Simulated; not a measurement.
**Infrared modes and screening in KAlMo2O8 (P-3m1)**

From the experimental literature:
- Raman mode: 350 cm⁻¹ (Eg, bending mode; 300 K; Raman spectroscopy, 355 nm excitation; powder; symmetry assigned by matching to a calculated mode 40 cm-1 away; “In-Situ Studies of Structure Transformation and Al Coordination of KAl(MoO4)2 during Heating by High Temperature Raman and 27Al NMR Spectroscopies”, 2017, pmc:5503307)
- Raman mode: 375 cm⁻¹ (Eg, bending mode; 300 K; Raman spectroscopy, 355 nm excitation; powder; symmetry assigned by matching to a calculated mode 45 cm-1 away; “In-Situ Studies of Structure Transformation and Al Coordination of KAl(MoO4)2 during Heating by High Temperature Raman and 27Al NMR Spectroscopies”, 2017, pmc:5503307)
- Raman mode: 397 cm⁻¹ (A1g, Al-O-Mo bend; 300 K; Raman spectroscopy, 355 nm excitation; powder; symmetry assigned by matching to a calculated mode 39 cm-1 away; “In-Situ Studies of Structure Transformation and Al Coordination of KAl(MoO4)2 during Heating by High Temperature Raman and 27Al NMR Spectroscopies”, 2017, pmc:5503307)
- Raman mode: 1003 cm⁻¹ (A1g, symmetric stretch Al-O-Mo; 300 K; Raman spectroscopy, 355 nm excitation; powder; “In-Situ Studies of Structure Transformation and Al Coordination of KAl(MoO4)2 during Heating by High Temperature Raman and 27Al NMR Spectroscopies”, 2017, pmc:5503307)

Perturbation theory with PBEsol in a plane-wave code on the PBEsol cell, ground state and force constants on a 6×6×4 mesh. Calculated for a static, non-magnetic cell.

The symmetry is P-3m1 (No. 164, trigonal); a = 5.559 Å, c = 7.063 Å in the conventional setting, 15.75 Å³ an atom. K is surrounded by 12 O at 2.85–3.21 Å; Al is surrounded by 6 O at 1.89 Å; Mo is surrounded by 4 O at 1.72–1.78 Å; O is surrounded by 1 Mo at 1.78 Å and 1 Al at 1.89 Å and 1 K at 2.85 Å; O is surrounded by 1 Mo at 1.72 Å and 3 K at 3.21 Å.

```
K Al Mo O
1.0
     5.55921    0.00000    0.00000
    -2.77961    4.81442    0.00000
     0.00000    0.00000    7.06311
K Al Mo O
1 1 2 8
Cartesian
  0.0000 0.0000 3.5316
  0.0000 0.0000 0.0000
  2.7796 1.6048 1.6717
  0.0000 3.2096 5.3914
  -1.4634 4.0545 5.9434
  0.0000 1.5199 5.9434
  1.4634 4.0545 5.9434
  2.7796 3.2945 1.1197
  2.7796 1.6048 3.3951
  0.0000 3.2096 3.6680
  1.3162 0.7599 1.1197
  4.2430 0.7599 1.1197
```

Optical modes without the longitudinal term:
```csv
ω (cm⁻¹),degeneracy,"IR intensity, summed over the level ((D/Å)²/amu)"
45,1,0.00
59,2,0.00
73,2,1.50
147,1,1.51
156,2,0.00
157,2,1.04
161,1,0.00
169,1,0.00
297,2,2.09
299,1,0.17
340,2,34.88
346,2,0.00
360,2,0.00
384,1,0.00
422,2,18.73
473,1,17.39
810,2,0.00
866,2,100.29
898,1,33.44
942,1,0.00
979,1,1.52
997,1,0.00
```

All optical modes at Γ are real, from 45 to 997 cm⁻¹ without the longitudinal term; this says nothing of other wave vectors. The long-range field leaves the highest mode where it is. Of the real levels 11 are infrared active, the strongest at 866 cm⁻¹.

The electronic dielectric tensor ε∞ is 3.15 along x and y, 2.98 along z. With the ions relaxed, ε⁰ is 8.2 along x and y, 5.2 along z. Born charges, averaged over directions: K +1.23, Al +4.53, Mo +3.60, O -1.77 to -1.18 e.

For comparison, on the r2SCAN cell the mean ε∞ is 3.08 with PBE (ground state on 6×6×4; least gap 3.99 eV).

Comparison with experiment:
- Raman mode at 350 cm⁻¹ (Eg, bending mode): the nearest PBEsol mode at Γ lies at 346 cm⁻¹ (-1.2 %).
- Raman mode at 375 cm⁻¹ (Eg, bending mode): the nearest PBEsol mode at Γ lies at 360 cm⁻¹ (-3.9 %).
- Raman mode at 397 cm⁻¹ (A1g, Al-O-Mo bend): the nearest PBEsol mode at Γ lies at 384 cm⁻¹ (-3.4 %).
- Raman mode at 1003 cm⁻¹ (A1g, symmetric stretch Al-O-Mo): the nearest PBEsol mode at Γ lies at 997 cm⁻¹ (-0.6 %).
Reports marked as nanostructured, strained, doped, implanted or mixed samples, and transport gaps, were set aside. Modes are paired by degeneracy and infrared activity, where the label gives them, and frequency; they are harmonic.

The runs are scalar-relativistic, without spin-orbit coupling.

Run times: 6 timed runs behind this took 17 s to 12 min of wall time each (median 88 s), on 4 threads of Arm Neoverse N1. Among them: PBE band structure (12 atoms), 17 s; PBE relaxation (12 atoms), 40 s; PBEsol relaxation (12 atoms), 76 s; r2SCAN relaxation (12 atoms), 1.7 min; PBEsol phonon run, 12 min. Launch command: `dft run input.yaml --threads 4 --pin off --max-ram 7372MiB --backend cpu --events-out ev --progress --plain --runs-dir out`. Each time covers all that its run computed. The hosts were shared with other jobs. The program was a development build.
